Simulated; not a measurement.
**BeAl3: convergence with k mesh**

Input of the first run (k mesh 3 × 3 × 3); the others differ in this setting and in those tied to it:

Contents of input.yaml:

```yaml
crystal:
  lattice:
    - [-1.942191, 1.942191, 3.851893]
    - [1.942191, -1.942191, 3.851893]
    - [1.942191, 1.942191, -3.851893]
  atoms:
    - { symbol: Al, position: [0.490198, 0.497122, -0.016062] }
    - { symbol: Al, position: [0.247823, 0.75211, 0.489704] }
    - { symbol: Al, position: [0.750681, 0.263319, 0.500271] }
    - { symbol: Be, position: [0.005046, 0.000926, -0.002485] }
hamiltonian:
  xc: pbe
  pseudopotentials: { kind: paw }
kpoints:
  mp_grid: { grid: [3, 3, 3] }
scf:
  occupations: { method: cold, width: 0.1 }
output:
  forces: true
  stress: true
  eigenvalues: true
```

Potentials or basis: built-in PAW.

Launch:

```bash
$ dft run input.yaml --threads 2 --pin off --max-ram 5632MiB --backend cpu --events-out ev --progress --plain --runs-dir out
```

The cell isn't the ideal one: atoms moved at random, drawn with an rms of 0.05 Å.

The cell comes from a database or a generator and needn't be the stable form of this composition.

Hardware: 2 threads of Arm Neoverse V1, with other jobs on the host.

```
      k mesh  energy less the tightest run, at zero smearing (meV/atom)  pressure (GPa)  largest force (eV/Å)  SCF cycles  CPU time (s)  peak memory (GiB)
   3 × 3 × 3                                                      69.26            0.05                 0.279           6           1.5               0.28
   3 × 3 × 4                                                     -36.75            0.12                 0.340           6           1.9               0.28
   4 × 4 × 5                                                      27.11            0.61                 0.312           5           3.2               0.32
   5 × 5 × 6                                                      -4.21            0.69                 0.336           6           5.8               0.34
   6 × 6 × 7                                                       7.69            0.78                 0.323           6           9.4               0.38
   7 × 7 × 9                                                      -2.04            0.82                 0.276           6            16               0.44
  9 × 9 × 11                                                       1.83            0.76                 0.294           5            31                0.6
11 × 11 × 13                                                       0.00            0.79                 0.295           5            54               0.83
13 × 13 × 16                                                       0.00            0.79                 0.303           6            95                1.2
```

Against the tightest run, the energy stays within 1 meV/atom from 11 × 11 × 13 on; the pressure stays within 0.1 GPa from 5 × 5 × 6 on. Not settled before the last step: the largest force (to 0.005 eV/Å). Meshes of other sizes hit other points, so gaps and Fermi surfaces needn't settle smoothly. The tightest run that finished is the yardstick and may itself not be fully converged.
